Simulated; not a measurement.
EuZn2P2:

```xyz
5
Lattice="4.0642 0.0000 0.0000 -2.0321 3.5197 0.0000 0.0000 0.0000 6.9107" Properties=species:S:1:pos:R:3 pbc="T T T"
Eu    0.0000    0.0000    0.0000
Zn    0.0000    2.3465    4.3818
Zn    2.0321    1.1732    2.5289
P     0.0000    2.3465    1.8675
P     2.0321    1.1732    5.0432
```

The cell is a database's computed one.

| Property | Result |
| --- | --- |
| Program | unnamed code |
| Task | relaxation of cell and atoms |
| Functional | BLYP |
| Dispersion | D3(BJ) |
| Potentials or basis | built-in PAW |
| Cutoff | 420 eV (not typed: the program's choice for these potentials) |
| k mesh | 8 × 8 × 4 |
| Occupations | fermi-dirac, width 0.05 eV |
| Spin | collinear spin, ferromagnetic start |
| Starting moments | [7.0, 0.0, 0.0, 0.0, 0.0] μB |

At the start: volume 19.77 Å³/atom.

Task: How do energy, volume and symmetry change on relaxing?

Result: It ends after 5 steps and the volume is 19.03 Å³/atom (-3.7 %); space group P-3m1 (No. 164, to 0.05 Å); moment 6.99 μB per cell.

The path:
| step | energy change (eV) | largest force (eV/Å) | volume (Å³) |
| --- | --- | --- | --- |
| 1 | 0.0000 | 0.2136 | 98.86 |
| 2 | -0.0290 | 0.2657 | 94.14 |
| 3 | -0.0397 | 0.0084 | 95.26 |
| 4 | -0.0398 | 0.0051 | 95.15 |
| 5 | -0.0383 | 0.0052 | 95.15 |

Final structure:
```xyz
5
Lattice="4.0339 0.0000 0.0000 -2.0170 3.4935 0.0000 0.0000 0.0000 6.7522" Properties=species:S:1:pos:R:3 pbc="T T T"
Eu    0.0000    0.0000    0.0000
Zn    0.0000    2.3290    4.2903
Zn    2.0170    1.1645    2.4618
P     0.0000    2.3290    1.7893
P     2.0170    1.1645    4.9629
```

Caveat: the plane-wave basis is chosen anew once the cell has moved, so the energies of steps on either side of that aren't comparable; a cell with one magnetic atom can't hold antiferromagnetic order, which such compounds often take; without U or exact exchange the f levels are misplaced, which can close gaps and shift moments and volumes; the PAW data sets come from PBE, with cores solved anew for the run's functional, which leaves a small shift of forces and pressure.

The BLYP+D3(BJ) cell relaxation behind this (5 atoms in its input) took 90 s of wall time on 2 threads of Intel Xeon at 2.5 GHz (Skylake/Cascade Lake), with a peak memory of 0.59 GiB. Launch command: `dft run input.yaml --threads 2 --pin off --max-ram 5632MiB --backend cpu --events-out ev --progress --plain --runs-dir out`. The host was shared with other jobs. The program was a development build.
